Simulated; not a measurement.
Space group Fm-3m (No. 225). a = 5.938 Å, b = 5.938 Å, c = 5.938 Å, α = 90.00°, β = 90.00°, γ = 90.00°
```tsv
atom	site	symmetry	x	y	z
Ni	4b	m-3m	0.5000	0.0000	0.0000
Ni	8c	-43m	0.2500	0.7500	0.7500
Sn	4a	m-3m	0.0000	0.0000	0.0000
```

Equation of state of this Ni3Sn structure (not necessarily the ground state), with shape and atoms relaxed at each volume where symmetry leaves them free. It has no gap at any of these volumes. Method: DFT PBE, scalar-relativistic, plane waves, PAW.

Settings: cutoff 420 eV, Γ-centred mesh 12×12×12 on the computed 4-atom cell, Gaussian smearing of 0.10 eV; no spin polarisation.

```tsv
V (Å³/atom)	E − E(largest V) (meV/atom)	P (GPa)
11.515	67.81	28.46
11.908	9.59	19.38
12.300	-28.24	11.76
12.693	-48.95	5.38
13.085	-55.31	0.03
13.478	-49.64	-4.46
13.871	-33.88	-8.22
14.394	0.00	-12.29
```

Q: Fit a third-order Birch–Murnaghan equation to E(V).

A: V0 = 13.09 Å³/atom, B0 = 163 GPa, B0' = 4.9.

Timing: 8 of the runs behind this (inputs of 4 atoms) took 7.5 to 11 s of wall time each (median 7.9 s), on 1 to 2 threads of Intel Xeon Platinum 8488C (Sapphire Rapids), where recorded. Some hosts were shared, and the program was a development build.
